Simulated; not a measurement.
**One structure, 3 elements: AlN, AlP, AlAs**

Plane-wave DFT with scalar-relativistic PAW potentials, cutoff 420 eV, Γ-centred meshes chosen by cell and gap, Gaussian smearing with energies taken to zero width. Every cell was relaxed (cell and atoms) in a run of its own, within the symmetry of its start. Functional: LDA.

All members share space group F-43m and the same sites; only the element on one set of sites changes (N, P, As). Members needn't be the stable form of their composition. Energies over the elements, where given, are against the elements' standard states in the same functional (H₂, N₂, O₂ and halogens uncorrected, Hg as a solid). The first member:

Space group F-43m (No. 216). a = 4.342 Å, b = 4.342 Å, c = 4.342 Å, α = 90.00°, β = 90.00°, γ = 90.00°
```tsv
atom	site	symmetry	x	y	z
Al	4a	-43m	0.0000	0.0000	0.0000
N	4c	-43m	0.2500	0.2500	0.2500
```

| compound | V (Å³/atom) | a (Å) | gap on mesh (eV) | energy over elements (eV/atom) |
| --- | --- | --- | --- | --- |
| AlN | 10.23 | 4.342 | 3.25 | -1.678 |
| AlAs | 22.30 | 5.629 | 1.32 | -0.470 |

Q: Predict the member with P.

A: V (Å³/atom) 20.06, a (Å) 5.434, gap on mesh (eV) 1.42, energy over elements (eV/atom) -0.602. Interpolating linearly in period between N and As would give 16.26 Å³/atom (18.9 % too small) and a gap of 2.29 eV, with -1.074 eV/atom over the elements. Over the whole series the volume grows at each step down the group; the gap narrows; binding against the elements weakens. The p levels of the anion rise down the group and lift the valence band, the usual cause of such narrowing. Less electronegative, larger anions gain less from charge transfer and lattice energy, in line with the weaker binding.

Run times: 7 timed runs behind this needed 0.66 to 10 s of wall time each (median 2.4 s), on 1 to 4 threads of various Arm Neoverse and Intel Xeon processors (where recorded). Launch command of the longest: `dft run input.yaml --threads 1 --pin off --max-ram 1228MiB --backend cpu --events-out ev --progress --plain --runs-dir out`. Some hosts were shared, and the program was a development build.
